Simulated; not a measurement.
Point defect: Ru on a Mo site in MoS$_{2}$

The calculation used DFT PBE+D3(BJ), scalar-relativistic, plane waves, PAW. Run with 420 eV cutoff, 2×2×2 k-mesh, shifted by half a step, Gaussian smearing of 0.01 eV, collinear spin.

Host crystal, relaxed:

```
CELL_PARAMETERS angstrom
3.14950 0.00000 0.00000
-1.57475 2.72755 0.00000
0.00000 0.00000 6.64569
ATOMIC_POSITIONS crystal
Mo 0.00000 0.00000 0.00000
S 0.33333 0.66667 0.23576
S 0.33333 0.66667 0.76424
```

Supercell of 36 atoms, rows in host cell vectors: 2 2 -1; 0 -2 -1; -2 0 -1. Atoms relax at the host's cell, keeping the symmetry that the supercell leaves at the site. The cell is small, so energies carry finite-size errors of tenths of an eV. The host's Kohn–Sham gap is 1.20 eV. Atoms are taken from and returned to the elements' standard states. Charged cells are corrected for image charges with the computed static dielectric tensor (mean 11.0) and aligned with the host's potential at far atoms (alignment terms reach 0.07 eV). No band-filling term is added, and the Fermi level counts from the host's valence band top.

Starting moments were lost in some runs.

Defect: Ru on a Mo site at (0.000, 0.000, 0.000) of the host cell.

(1) What is the formation energy of the neutral defect?

(2) Does the neutral defect carry a moment, and how do its surroundings relax?

(3) Charges +1, 0, -1 were computed. Which is stable where in the gap?

## Answers

(1) 3.18 eV.

(2) It changes the cell's moment by 1.00 μB. The nearest neighbours before are 6 S at 2.40 Å; after relaxation the atoms near the site are 6 S at 2.37 Å; the largest move is 0.03 Å.

(3) Among the charges computed the stable one is +1 at the valence band top, changing to 0 at 0.71 eV, changing to -1 at 1.16 eV. In charge +1, 0, -1 the cell has partly filled bands: a level of the defect may be part filled, the carrier may sit in the host's bands, or levels may cross between the k points, so transitions that involve it are doubtful. Levels between neighbouring charges: (+1/0) 0.71 eV, (0/-1) 1.16 eV.

Wall times with 36 atoms in the input, where recorded: PBE+D3(BJ) single point, 5.1 s on 4 threads of AMD EPYC 9R45 (Zen 5); PBE+D3(BJ) relaxation (3 runs), 5.9 to 14 min each on 4 threads of AMD EPYC 7571. Launch command: `dft run input.yaml --threads 4 --pin off --max-ram 10240MiB --backend cpu --events-out ev --progress --plain --runs-dir out`. Each time covers all that its run computed. The machines were shared with other jobs. The program was a development build.
